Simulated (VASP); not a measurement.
Input of a VASP 6.6.1 run:

POSCAR

```
Li2S
1.0
    0.0000000000      2.8445000000      2.8445000000
    2.8445000000      0.0000000000      2.8445000000
    2.8445000000      2.8445000000      0.0000000000
Li S
2 1
Direct
    0.2414951772      0.2343553574      0.2639099431
    0.7698338822      0.7398110381      0.7556454803
   -0.0024519123      0.0055911765     -0.0042324062
```

Contents of INCAR.step1:

```
  ALGO = Normal
  EDIFF = 1E-4
  ENCUT = 520
  GGA = PE
  ISMEAR = 0
  LASPH = T
  LCHARG = F
  LREAL = F
  LWAVE = T
  NBANDS = 13
  NELM = 100
  PREC = Accurate
  SIGMA = 0.01
```

INCAR.step2

```
  ALGO = Normal
  EDIFF = 1E-6
  ENCUT = 520
  ISIF = 2
  ISMEAR = 0
  ISTART = 1
  LASPH = T
  LCHARG = F
  LMIXTAU = T
  LREAL = F
  LWAVE = F
  METAGGA = R2SCAN
  NBANDS = 13
  NELM = 100
  PREC = Accurate
  SIGMA = 0.01
```

The input KPOINTS:

```
k-points
0
Gamma
  3 3 3
```

Potentials or basis: VASP PAW PBE potentials, release 64 (Li_sv, S).

Launch:

```bash
$ cat potpaw_PBE.64/Li_sv/POTCAR potpaw_PBE.64/S/POTCAR > POTCAR
$ cp INCAR.step1 INCAR
$ mpirun -np 1 vasp_std > vasp.out
$ cp INCAR.step2 INCAR
$ mpirun -np 1 vasp_std > vasp.out
```

(1) Estimate the band gap on the k mesh.

(2) Estimate the largest force.

Results:

(1) 4.54 eV, indirect (least direct gap 4.95 eV).

(2) 0.261 eV/Å.

Caveat: the k mesh is coarse (spacing up to 0.64 Å⁻¹), so the values aren't converged; the PAW data sets were made with another functional, which shifts forces and pressure a little; an odd mesh through Γ misses points on the zone boundary, where band edges often lie.

Timing: the r2SCAN single point behind this (3 atoms in its input) needed 74 s of wall time on one MPI rank of Intel Xeon Platinum 8375C (Ice Lake). The host was shared with other jobs, which can slow a run.
